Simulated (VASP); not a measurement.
# Mg₃Sb₂: convergence, self-consistent run

Mg₃Sb₂, P-3m1 (no. 164), 5 atoms in the cell. LDA, spin-orbit coupling; PAW potentials Sb, Mg (LDA set). VASP 6.6.1.

Wanted: energy within 0.2 meV/atom; levels at the zone centre within 0.003 eV.

What the run is for: comparing ways to start.

Levels at the zone centre: counted from the valence top at that point.

POSCAR:
```
Mg3Sb2
1.0
    4.5820000000      0.0000000000      0.0000000000
   -2.2910000000      3.9681284001      0.0000000000
    0.0000000000      0.0000000000      7.2440000000
Sb Mg
2 3
Direct
    0.6666666667      0.3333333333      0.7650000000
    0.3333333333      0.6666666667      0.2350000000
    0.0000000000      0.0000000000      0.0000000000
    0.6666666667      0.3333333333      0.3700000000
    0.3333333333      0.6666666667      0.6300000000
```

## How the run starts

| How the run starts | Energy less reference (meV/atom) | Levels at the zone centre, largest deviation (eV) | Time (s) |
|---|---|---|---|
| from scratch: 12 SCF iterations | 0.00 | 0.0000 | 117 |
| density without spin-orbit coupling (CHGCAR): 12 + 9 SCF iterations (time of both runs) | 0.00 | 0.0001 | 109 |

Chosen: from scratch: 12 SCF iterations; no other choice that stays within half of the tolerance saves 30 % of the time.

The chosen settings are those of the reference run.

Values of the reference run: Levels at the zone centre: -0.2373, -0.2373, 0, 0, 0.9134, 0.9134 eV from the valence top at Gamma.

## The input

INCAR:
```
GGA = CA
LSORBIT = True
MAGMOM = 0 0 0 0 0 0 0 0 0 0 0 0 0 0 0
LORBIT = 11
ISMEAR = 0
SIGMA = 0.03
LWAVE = False
LCHARG = False
ISIF = 2
PREC = Accurate
LASPH = True
LREAL = False
ALGO = Normal
EDIFF = 1E-6
NELM = 200
GGA_COMPAT = False
ENCUT = 400
EFERMI = MIDGAP
```

KPOINTS:
```
k-points
0
Gamma
  6 6 4
```

Commands:
```
cat potpaw_LDA.64/Sb/POTCAR potpaw_LDA.64/Mg/POTCAR > POTCAR
mpirun -np 1 vasp_ncl > vasp.out
```

The chosen input took VASP 6.6.1 117 s on 1 core (Intel Xeon Platinum 8488C (Sapphire Rapids)), a shared host.

## An input that fails: restart asked without its files

VASP's message: ERROR: charge density could not be read from file CHGCAR for ICHARG>10.

Changes against the starting input:
```
- NELM = 200
+ NELM = 60
+ ICHARG = 11
```
